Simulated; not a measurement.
PbSe: the effect of functional

Slab: PbSe, a slab with vacuum.

```
Pb Se
1.0
     4.35522    0.00000    0.00000
    -0.01017    4.35521    0.00000
    -2.17253   -2.17761   11.83861
Pb Se
2 2
Direct
  0.80684 0.80730 0.61844
  0.18545 0.19981 0.38238
  0.28733 0.32315 0.62319
  0.68427 0.69990 0.37796
```

The cell isn't the ideal one: volume scaled by 0.96.

Alike in all runs:

```yaml
Program: an electronic-structure code
Task: single point
Potentials_or_basis: all-electron LAPW, scalar-relativistic
Cutoff: 209 eV (chosen from the basis error)
Basis_error_allowed: 0.002 eV/atom
k_mesh: 6 × 6 × 3
Occupations: fermi-dirac, width 0.05 eV
Spin: no spin polarisation
```

**Question.** One run gave: gap on the mesh 1.51 eV; largest force 0.27 eV/Å. Which functional did it use?
A. LDA
B. r2SCAN
C. PBEsol

**Answer.** C.

```csv
functional,gap on the mesh (eV),largest force (eV/Å)
LDA,1.47,0.39
PBEsol,1.51,0.27
r2SCAN,1.86,0.25
```

Caveats: spin-orbit coupling is left out, which as a rule narrows the gap of such compounds by several tenths of an eV.

A k mesh can miss the band edges.

Wall time of the runs with 4 atoms in the input: LDA single point, 2.9 min; PBEsol single point, 3 min; r2SCAN single point, 3.3 min. They ran on 2 threads of Arm Neoverse V1. This isn't a like-for-like benchmark. The hosts were shared with other jobs. The program was a development build.
